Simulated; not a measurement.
NbC: strain and displacement

```
Nb C
1.0
     0.00000    2.20000    2.20000
     2.20000    0.00000    2.20000
     2.20000    2.20000    0.00000
Nb C
1 1
Direct
  0.00000 0.00000 0.00000
  0.50000 0.50000 0.50000
```

Atoms are numbered in the order listed.

The geometry is COD entry 1011323, unchecked; take it as a test cell. It is an old determination, and later ones may differ.

Spin polarisation is left out, and whether a magnetic state lies lower isn't shown here.

Theory: DFT, PBEsol, all-electron LAPW, scalar-relativistic.

Settings: a Γ-centred 14×14×14 k mesh, Fermi–Dirac smearing of 0.05 eV, basis error target 1 meV/atom, no spin polarisation.

The unchanged cell is at 11.58 GPa.

In a metal, stresses and small energies carry noise from the k mesh.

x, y and z are the Cartesian axes of the cell as listed; fractional coordinates follow a strain, and an engineering shear is twice the off-diagonal strain component.

With equal xy, yz and zx engineering shear strains of -2 %: energy change +8 meV/atom; stress change (xx, yy, zz, yz, xz, xy) 0.13, 0.13, 0.13, 3.65, 3.65, 3.65 GPa, compression positive.

Q: With this change (equal xy, yz and zx engineering shear strains of -1 %), what becomes of the energy and stress?

A: Energy change +2 meV/atom; stress change (xx, yy, zz, yz, xz, xy) 0.03, 0.03, 0.03, 1.81, 1.81, 1.81 GPa, compression positive.

Q: With this change (equal xy, yz and zx engineering shear strains of +1 %), what becomes of the energy and stress?

A: Energy change +2 meV/atom; stress change (xx, yy, zz, yz, xz, xy) 0.03, 0.03, 0.03, -1.79, -1.79, -1.79 GPa, compression positive.

Q: With this change (equal xy, yz and zx engineering shear strains of +2 %), what becomes of the energy and stress?

A: Energy change +7 meV/atom; stress change (xx, yy, zz, yz, xz, xy) 0.13, 0.13, 0.13, -3.66, -3.66, -3.66 GPa, compression positive.

Time and hardware: 5 timed runs behind this (inputs of 2 atoms) needed 12 to 73 s of wall time each (median 66 s), on one thread of AMD EPYC 9R45 (Zen 5) or Arm Neoverse V2. Launch command: `dft run input.yaml --threads 1 --pin off --max-ram 3072MiB --backend cpu --events-out ev --progress --plain --runs-dir out`. The hosts were shared with other jobs. The program was a development build.
